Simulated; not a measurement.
# Ba₂SrP₂O₈ — O-17 NMR of the central transition

Cell: a Materials Project structure (computed, not necessarily an observed phase), atoms as given.

Space group R-3m:H (No. 166); a = 5.6131, c = 21.0824 Å, γ = 120.00°.

| site | Wyckoff | site symmetry | x | y | z |
| --- | --- | --- | --- | --- | --- |
| Ba | 6c | 3m | 0.0000 | 0.0000 | 0.2086 |
| Sr | 3a | -3m | 0.0000 | 0.0000 | 0.0000 |
| P | 6c | 3m | 0.0000 | 0.0000 | 0.4039 |
| O6 | 18h | .m | 0.3037 | 0.1518 | 0.4288 |
| O12 | 6c | 3m | 0.0000 | 0.0000 | 0.3307 |

One atom of each set is listed; the run and its k-mesh use a cell of 13 atoms with edges of 7.74, 7.74, 7.74 Å.

Computed with an electronic-structure code: DFT, LDA, plane waves and PAW, scalar-relativistic, 420 eV cutoff, Γ-centred 5×5×5 k-points, Fermi–Dirac smearing 0.02 eV.

O-17 has I = 5/2 and Q = -25.58 mb (Pyykkö 2018); at 18.8 T its Larmor frequency is ν₀ = 108.6 MHz. Only the quadrupole interaction is simulated: positions count from each site's isotropic chemical shift, and J coupling is left out, as are shift anisotropy and dipolar coupling, which fast spinning averages.

**Question.** Give C_Q, η, the quadrupolar product P_Q = |C_Q|(1 + η²/3)^½, the second-order isotropic shift and the breadth of the pattern (fast magic-angle spinning) for each O site.

**Answer.** 

```tsv
site	first shell	C_Q (MHz)	η	P_Q (MHz)	δ_QIS (ppm)	breadth (kHz)
O6	1 P at 1.57 Å; also 1 Sr at 2.68 Å, 3 Ba at 2.88–2.97 Å	-4.78	0.20	4.82	-11.8	2.90
O12	1 P at 1.54 Å; also 1 Ba at 2.58 Å, 3 Sr at 3.24 Å	-4.84	0.00	4.84	-11.9	2.77
```

δ_QIS = −(ν_Q²/30ν₀²)[I(I+1) − 3/4](1 + η²/3) × 10⁶ ppm with ν_Q = 3|C_Q|/[2I(2I−1)]; it falls as 1/B₀² in ppm, and the breadth as 1/B₀ in kHz.

An axis of threefold or higher order runs through O12, so V_zz lies along it and η is zero. At O6 V_zz points along its bond to P (within 1°).

At this cell the LDA pressure is -8 GPa, so with LDA the cell would shrink if it were relaxed. The largest force is 0.3 eV/Å, so the atoms aren't at the calculated equilibrium and relaxing them would move these values.

Time and hardware: a run of the calculation behind this (13 atoms in its input) needed 12 s of wall time on one thread of Intel Xeon 6975P-C (Granite Rapids). Launch command: `dft run input.yaml --threads 1 --pin off --max-ram 2560MiB --backend cpu --events-out ev --progress --plain --runs-dir out`. The host was shared with other jobs. The program was a development build.
